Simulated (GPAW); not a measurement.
A run of GPAW 26.7.0 is set up as follows.

run.py

```python
from ase import Atoms
from ase.dft.bandgap import bandgap
from ase.io import write
from ase.units import GPa
from gpaw import GPAW, PW

atoms = Atoms(['Sc', 'B', 'B'],
              cell=[[3.15, 0.0, 0.0],
                    [-1.575, 2.7279800219, 0.0],
                    [0.0, 0.0, 3.52]],
              scaled_positions=[[0.007538, -0.00719, -0.007268],
                                [0.64789, 0.344421, 0.500631],
                                [0.34732, 0.661094, 0.487376]],
              pbc=True)

calc = GPAW(mode=PW(800),
            xc='PBE',
            kpts={'size': (10, 10, 8), 'gamma': True},
            occupations={'name': 'fermi-dirac', 'width': 0.05},
            nbands=20,
            convergence={'density': 1e-05, 'energy': 1e-05},
            maxiter=150,
            txt='gpaw.txt')
atoms.calc = calc
energy = atoms.get_potential_energy()
forces = atoms.get_forces()
stress = atoms.get_stress()
calc.write('gs.gpw')
write('result.traj', atoms)
print(f'Energy: {energy:.6f} eV')
print('Forces (eV/A):')
print(forces.round(4))
print('Stress (GPa):', (stress / GPa).round(3))
print('Fermi level:', round(calc.get_fermi_level(), 4), 'eV')
print(f'Gap: {bandgap(calc)[0]:.4f} eV, direct: {bandgap(calc, direct=True)[0]:.4f} eV')
```

Potentials or basis: GPAW PAW data sets (gpaw-data 1.2.1), pw.

The run is started by

```bash
$ OMP_NUM_THREADS=1 python run.py
```

Problem. What does it give for the largest force?

Solution. 2.162 eV/Å.

Problem. Predict the band gap on the k mesh.

Solution. None (metal or under the smearing width).

Problem. What does it give for the pressure?

Solution. 0.4 GPa.

Forces in eV/Å, atoms in the order of the input:
```
Sc  -0.401  0.224  0.049
B    1.938 -0.896 -0.340
B   -1.538  0.672  0.291
```

Run time: the PBE single point behind this (3 atoms in its input) took 4.2 min of wall time on one thread of Arm Neoverse V1. The host was shared, so the time is rough.
